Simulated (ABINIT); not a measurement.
GaAs: single point with PBE

GaAs:

```
CELL_PARAMETERS angstrom
3.99359 0.00000 0.00000
-1.99680 3.45855 0.00000
0.00000 0.00000 6.58611
ATOMIC_POSITIONS crystal
As 0.66667 0.33333 0.87402
As 0.33333 0.66667 0.37402
Ga 0.66667 0.33333 0.49998
Ga 0.33333 0.66667 0.99998
```

Measurements of this composition are mostly on another form, of space group No. 216.

```json
{
  "Program": "ABINIT 10.8.3 (patched build)",
  "Task": "single point",
  "Functional": "PBE",
  "Potentials or basis": "SPMS NC PBE v1.0",
  "Cutoff": "816 eV",
  "k mesh": "6 × 6 × 3",
  "Occupations": "fermi-dirac, width 0.05 eV",
  "Spin": "no spin polarisation"
}
```

The largest force is 0.019 eV/Å and the band gap on the k mesh is 0.47 eV, direct. The valence electrons inside the program's atomic spheres are As 12.39; Ga 10.82.

Forces in eV/Å, atoms in the order of the input:
```
As   0.000  0.000 -0.019
As   0.000  0.000 -0.019
Ga   0.000  0.000  0.019
Ga   0.000  0.000  0.019
```

Levels at points of the mesh, in eV from the valence-band top:
```tsv
k point	band 24	band 25	band 26	band 27	band 28	band 29	band 30	band 31	band 32	band 33
(0.00, 0.00, 0.00)	-1.25	-1.25	-0.18	0.00	0.00	0.47	0.71	3.50	3.50	3.86
(0.50, 0.00, 0.00)	-5.84	-4.11	-2.72	-2.42	-1.22	1.33	2.29	3.80	4.57	5.55
```

It took 2.5 min on 1 thread of Intel(R) Xeon(R) Processor @ 2.70GHz (shared host), peak memory 0.12 GiB.
